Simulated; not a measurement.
## Two-dimensional strain map in CsHgBr3

These are results of an electronic-structure code, DFT PBE, scalar-relativistic, plane waves, PAW, not measurements. Cutoff 420 eV, Γ-centred 8×8×8 k-points, Gaussian smearing of 0.15 eV. Spin–orbit coupling is left out, which can shift energies with elements as heavy as these. No spin polarisation. Energies are free energies at this smearing, counted from the undisturbed cell; pressure is positive in compression.

Reference structure (as given, not relaxed at this level; it stands at -1.0 GPa, and it needn't be the usual structure):

```
Cs Hg Br
1.0
     5.77000    0.00000    0.00000
     0.00000    5.77000    0.00000
     0.00000    0.00000    5.77000
Cs Hg Br
1 1 3
Direct
  0.00000 0.00000 0.00000
  0.50000 0.50000 0.50000
  0.00000 0.50000 0.50000
  0.50000 0.00000 0.50000
  0.50000 0.50000 0.00000
```

The cell is strained by p along both x and y and by q along z, fractional coordinates fixed. Points are written (p, q).

Energy above the undisturbed cell in meV/atom (a dash: not computed):

| p \ q | -0.030 | 0.000 | 0.030 |
| --- | --- | --- | --- |
| -0.030 | -1.3 | -4.3 | -0.4 |
| 0.000 | ? | 0.0 | 9.8 |
| 0.030 | 12.7 | ? | – |

(1) Fill in the withheld energies.

## Answers

(1) (0.000, -0.030): -3.8; (0.030, 0.000): 22.1.

Symmetry holds off the tilts and polar distortions that many cubic perovskites undergo.

Run times: 8 of the runs behind this (PBE single point; inputs of 5 atoms) needed 7.8 to 17 s of wall time each (median 14 s), on one thread (processor not recorded). Launch command: `dft run input.yaml --threads 1 --pin off --max-ram 1228MiB --backend cpu --events-out ev --progress --plain --runs-dir out`. The program was a development build.
